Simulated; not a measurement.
# MgS (Niningerite) (Fm-3m): further runs

One crystal, MgS (Niningerite), is run at these levels: PBE; tasks: band structure.

All numbers are computed with an electronic-structure code; they aren't measurements. Logs are shortened: lines on timing, memory, paths and dates and some standing lists are left out, and cuts for length are marked.

## (1) The crystal as given

Symmetry: Fm-3m, No. 225, cubic system. The conventional cell has a = 5.203 Å, b = 5.203 Å, c = 5.203 Å, α = 90.00°, β = 90.00°, γ = 90.00°. S (site symmetry m-3m) has 6 Mg at 2.60 Å as nearest neighbours. Mg (site symmetry m-3m) has 6 S at 2.60 Å as nearest neighbours.

## (2) Band structure, PBE

Contents of input.yaml:

```yaml
crystal:
  lattice:
    - [0.0, 2.60165, 2.60165]
    - [2.60165, 0.0, 2.60165]
    - [2.60165, 2.60165, 0.0]
  atoms:
    - { symbol: S, position: [0.5, 0.5, 0.5] }
    - { symbol: Mg, position: [0.0, 0.0, 0.0] }
hamiltonian:
  xc: pbe
  pseudopotentials: { kind: paw }
kpoints:
  mp_grid: { grid: [9, 9, 9] }
  band_path:
    path:
      - [[0.0, 0.0, 0.0], [0.5, 0.0, 0.5], [0.5, 0.25, 0.75], [0.375, 0.375, 0.75], [0.0, 0.0, 0.0], [0.5, 0.5, 0.5], [0.625, 0.25, 0.625], [0.5, 0.25, 0.75], [0.5, 0.5, 0.5], [0.375, 0.375, 0.75]]
      - [[0.625, 0.25, 0.625], [0.5, 0.0, 0.5]]
    npoints: 14
scf:
  occupations: { method: fermi_dirac, width: 0.05 }
  n_extra_bands: 6
output:
  forces: true
  stress: true
  eigenvalues: true
  fatbands: true
  write_density: true
  write_potential: true
  elf: true
  volumetric_format: npy
```

Potentials or basis: built-in PAW.

Run with:

```sh
$ dft run input.yaml --threads 2 --pin off --max-ram 5632MiB --backend cpu --events-out ev --progress --plain --runs-dir out
```

The program printed:

```text
Warning: RAYON_NUM_THREADS=2 ignored (pool sized by the plan → 2); use --threads N
scf.n_extra_bands = 6 over 8 filled bands (N_el = 16.0): the run solves 14 bands
Engine: dft, x86_64-unknown-linux-gnu
Pseudopotentials: kind: paw
Pseudopotential: S, paw, valence charge 6, recommended cutoff 420 eV (normal), S.paw
Pseudopotential: Mg, paw, valence charge 10, recommended cutoff 420 eV (normal), Mg.paw
Functional definition: PBE
  parameter kappa = 0.804
  parameter beta = 0.06672455060314922
  exchange = pbe_x(kappa = kappa, mu = beta*pi^2/3)
  correlation = pbe_c(beta = beta)
Crystal: 2 atoms, lattice volume = 35.219 Å³
Basis set: ecut = 420 eV, 701 PW (Γ), exchange–correlation on 50×50×50 points (8 copies of the dense FFT grid, shifted against one another)
Bands: 14, of which v1, the nominal top of the filled ones, is band 8 counted from 1 (7 counted from 0)
Symmetry: 48 space group operations
Space group: Fm-3m (ITA 225), of the structure as read, at distance tolerance 3.3e-5 Å
k-points: 35 of 729
Non-local potential: S, projectors of the file, l = 0: 2, l = 1: 2, l = 2: 2
Non-local potential: Mg, projectors of the file, l = 0: 3, l = 1: 2, l = 2: 1
PAW form: soft (Blöchl's): semilocal exchange-correlation on the pseudo side does not see the compensation charge
PAW one-centre angular grid: S, 110 points (default); XC on 64 Gauss nodes
PAW one-centre angular grid: Mg, 110 points (default); XC on 64 Gauss nodes
Initial density: superposition of atomic densities (neutral atoms: chi_scale 0, normalization atom), corrected by the library's trained network
Initial wavefunctions: pseudopotential atomic-orbital guess
Functional: x = pbe(κ = 0.804, μ = 0.2195149727645171), c = pbe(β = 0.06672455060314922)
SCF iter   1: F=—  HF=-2828.746967 eV  |F-HF|=—  |Δ(HF+E_count)|=         —  Δρ=4.39e-4  dr2=5.84e-5  ethr=1.77e-3  ⟨swp⟩=6.9  Hψ=2836  notcnv=0
preconditioner: auto → none  [insulator: Δε(μ)=2.912 eV  Ē_g=13.446 eV  σ=0.050 eV  W_gap=1.00  n_scr=8 (ndim 8)  ℏωp=17.7 eV  f_vac=0.000  D(μ)=0.00/eV (n_scr^D=0)  ε∞_Penn≈2.7]
SCF iter   2: F=—  HF=-2828.746953 eV  |F-HF|=—  |Δ(HF+E_count)|=   1.31e-5  Δρ=2.81e-4  dr2=3.05e-5  ethr=3.65e-7  ⟨swp⟩=3.2  Hψ=1143  notcnv=0  defer=19
SCF iter   3: F=—  HF=-2828.746996 eV  |F-HF|=—  |Δ(HF+E_count)|=   4.22e-5  Δρ=2.94e-4  dr2=4.48e-5  ethr=1.91e-7  ⟨swp⟩=2.7  Hψ=671  notcnv=0  defer=19
SCF iter   4: F=—  HF=-2828.746980 eV  |F-HF|=—  |Δ(HF+E_count)|=   1.61e-5  Δρ=8.11e-5  dr2=3.04e-6  ethr=1.91e-7  ⟨swp⟩=2.0  Hψ=551  notcnv=0  defer=19
iter 5 did not close the SCF: its close was put off for the readings that it lacked (scf_convergence_deferred on its scf_iter line)
SCF iter   5: F=-2828.746979 eV  HF=-2828.746979 eV  |F-HF|=2.12e-9  |Δ(HF+E_count)|=   9.11e-7  Δρ=2.92e-6  dr2=1.20e-9  ethr=1.90e-8  ⟨swp⟩=2.0  Hψ=558  notcnv=0  defer=19
SCF iter   6: F=-2828.746979 eV  HF=-2828.746979 eV  |F-HF|=8.15e-10  |Δ(HF+E_count)|=   5.14e-9  Δρ=1.54e-6  dr2=1.14e-9  ethr=7.47e-12  ⟨swp⟩=8.2  Hψ=2736  notcnv=0
SCF 1 converged in 6 iterations: F = -2828.746979 eV  dr2 = 1.14e-9
NSCF: frozen V_eff on 142 k-points
SCF converged after 6 iterations
Free energy (F): -2828.746979 eV
Harris-Foulkes:  -2828.746979 eV  (|F-HF|=8.15e-10)
Internal energy: -2828.746979 eV  (E = F + TS)
E sigma→0 (E₀):  -2828.746979 eV
Fermi energy:    7.857949 eV
--- Per-component energies (eV) ---
  E_band       = -331.813543
  E_kinetic    = 185.285185
  E_local      = -1665.924443  (includes V_loc(G=0)·N_el)
  E_nonlocal   = 123.411066
  E_hartree    = 593.042752
  E_xc         = -127.744786
  E_vxc        = -127.036286  (∫ρ·V_xc dr)
  E_paw        = -893.076731  (= ΣΔE_a)
  E_vpaw       = -33.634891  (= ΣTr[D̂ρ^β])
  E_aug_tail   = -0.000002  (compensation charges beyond the density's cutoff)
  E_ewald      = -1043.740020
  E_smearing   = -0.000000  (= −TS)
  E_closure    = -0.000000  (closes the sum)
  Σ components = -2828.746979   (vs F -2828.746979, Δ=0.00e0)
--- Forces (eV/Å), atoms counted from 1 ---
  atom   1  S      0.00000000    -0.00000000     0.00000000
  atom   2  Mg    -0.00000000     0.00000000    -0.00000000
  max |Σ_I F_I| component: 5.31e-30 eV/Å
--- Stress (GPa, compression-positive) ---
        1.161685       0.000000       0.000000
        0.000000       1.161685       0.000000
        0.000000       0.000000       1.161685
  P = ⅓ Tr σ = 1.1617 GPa (11.617 kbar)
--- Band table (eV; the first three rows and the last of 35) ---
  k-point 0: bands = ["-68.3297", "-35.0813", "-35.0813", "-35.0813", "-6.2769", "6.3889", "6.3889", "6.3889", "10.1110", "14.3053", "14.3053", "14.3053", "16.6484", "16.6484"]
  k-point 1: bands = ["-68.3296", "-35.0821", "-35.0814", "-35.0814", "-6.1563", "5.5260", "6.3077", "6.3077", "10.7911", "14.0253", "14.5193", "14.5193", "16.1150", "16.1150"]
  k-point 2: bands = ["-68.3296", "-35.0840", "-35.0817", "-35.0817", "-5.8218", "3.9712", "6.1189", "6.1189", "11.3632", "14.3463", "14.3463", "14.3816", "16.3189", "16.3189"]
  k-point 34: bands = ["-68.3293", "-35.0859", "-35.0851", "-35.0836", "-4.5903", "2.8554", "3.4226", "4.2818", "11.5714", "13.7516", "14.0749", "15.4917", "19.9831", "20.2540"]
```

bands.tsv:

```text
# k_distance	band_0	band_1	band_2	band_3	band_4	band_5	band_6	band_7	band_8	band_9	band_10	band_11	band_12	band_13
# fermi_ev = 7.857949
# lock_threshold_ev = 1e-12
# [0, 0, 0] at k_distance = 0.000000
[... 154 lines left out ...]
7.629448	-76.187213	-42.945024	-42.941839	-42.941651	-12.455451	-5.610250	-3.355716	-3.119420	1.493963	3.120356	10.288182	10.411755	11.726689	12.788912
7.659943	-76.187213	-42.945061	-42.941778	-42.941672	-12.457240	-5.628336	-3.268023	-3.131386	1.422974	3.030362	10.393864	10.656323	11.811951	12.506792
7.690438	-76.187213	-42.945087	-42.941734	-42.941687	-12.458608	-5.641269	-3.201959	-3.139961	1.367912	2.966902	10.473506	10.891829	11.875528	12.244263
7.720933	-76.187213	-42.945103	-42.941708	-42.941696	-12.459465	-5.649034	-3.160816	-3.145116	1.332924	2.929225	10.523190	11.093510	11.914833	12.026359
7.751428	-76.187213	-42.945109	-42.941699	-42.941699	-12.459757	-5.651623	-3.146836	-3.146836	1.320912	2.916740	10.540094	11.186322	11.928137	11.928137
```

fatbands.tsv:

```text
# ik	k_distance	band	e_minus_ef	s0_l0_3S	s0_l1_3P	mg1_l0_2S	mg1_l0_3S	mg1_l1_2P
# fermi_ev = 7.857949
# lock_threshold_ev = 1e-12
# [0, 0, 0] at k_distance = 0.000000
# [0.5, 0, 0.5] at k_distance = 1.207539
# [0.5, 0.25, 0.75] at k_distance = 1.811308
# [0.375, 0.375, 0.75] at k_distance = 2.238237
# [0, 0, 0] at k_distance = 3.519025
# [0.5, 0.5, 0.5] at k_distance = 4.564784
# [0.625, 0.25, 0.625] at k_distance = 5.304248
# [0.5, 0.25, 0.75] at k_distance = 5.731177
# [0.5, 0.5, 0.5] at k_distance = 6.585036
# [0.375, 0.375, 0.75] at k_distance = 7.324499
# [0.625, 0.25, 0.625] at k_distance = 7.324499
# [0.5, 0, 0.5] at k_distance = 7.751428
# jumps = 127
# n_points = 142
0	0.000000	0	-76.187633	0.000011	0.000000	0.997955	0.002033	0.000000
0	0.000000	1	-42.939240	0.000000	0.000053	0.000000	0.000000	0.999946
0	0.000000	2	-42.939240	0.000000	0.000053	0.000000	0.000000	0.999946
0	0.000000	3	-42.939240	0.000000	0.000053	0.000000	0.000000	0.999946
0	0.000000	4	-14.134891	0.561606	0.000000	0.000748	0.437301	0.000000
0	0.000000	5	-1.469097	0.000000	0.989865	0.000000	0.000000	0.000052
[... 1981 lines left out ...]
141	7.751428	12	11.928137	0.000000	0.022276	0.000000	0.000000	0.000004
141	7.751428	13	11.928137	0.000000	0.022276	0.000000	0.000000	0.000004
```

It took 2.1 s on 2 threads of AMD EPYC 7R43 (Zen 3), shared host; peak memory 0.35 GiB.

What came out:

```yaml
Free_energy: -2828.7470 eV
Pressure: 1.2 GPa
Band_gap_on_the_k_mesh: 2.92 eV, indirect (least direct gap 3.72 eV)
Band_gap_along_the_path: 2.79 eV, indirect (least direct gap 3.72 eV)
```

Levels at the corners of the path, in eV from the valence-band top:
| point | band 5 | band 6 | band 7 | band 8 | band 9 | band 10 | band 11 | band 12 |
| --- | --- | --- | --- | --- | --- | --- | --- | --- |
| Γ | -12.67 | 0.00 | 0.00 | 0.00 | 3.72 | 7.92 | 7.92 | 7.92 |
| X | -10.99 | -4.18 | -1.68 | -1.68 | 2.79 | 4.39 | 12.01 | 12.66 |
| W | -10.94 | -3.22 | -3.22 | -2.35 | 5.25 | 7.93 | 7.93 | 8.06 |
| K | -10.99 | -3.68 | -3.18 | -1.36 | 3.91 | 6.69 | 9.66 | 10.06 |
| Γ | -12.67 | 0.00 | 0.00 | 0.00 | 3.72 | 7.92 | 7.92 | 7.92 |
| L | -11.35 | -4.82 | -0.59 | -0.59 | 4.55 | 6.89 | 6.89 | 10.13 |
| U | -10.99 | -3.68 | -3.18 | -1.36 | 3.91 | 6.69 | 9.66 | 10.06 |
| W | -10.94 | -3.22 | -3.22 | -2.35 | 5.25 | 7.93 | 7.93 | 8.06 |
| L | -11.35 | -4.82 | -0.59 | -0.59 | 4.55 | 6.89 | 6.89 | 10.13 |
| K | -10.99 | -3.68 | -3.18 | -1.36 | 3.91 | 6.69 | 9.66 | 10.06 |
| U | -10.99 | -3.68 | -3.18 | -1.36 | 3.91 | 6.69 | 9.66 | 10.06 |
| X | -10.99 | -4.18 | -1.68 | -1.68 | 2.79 | 4.39 | 12.01 | 12.66 |

Caveat: the k mesh misses the band edges, so the gap on the mesh is wider than the one along the path.

[end of part 1 of 2]
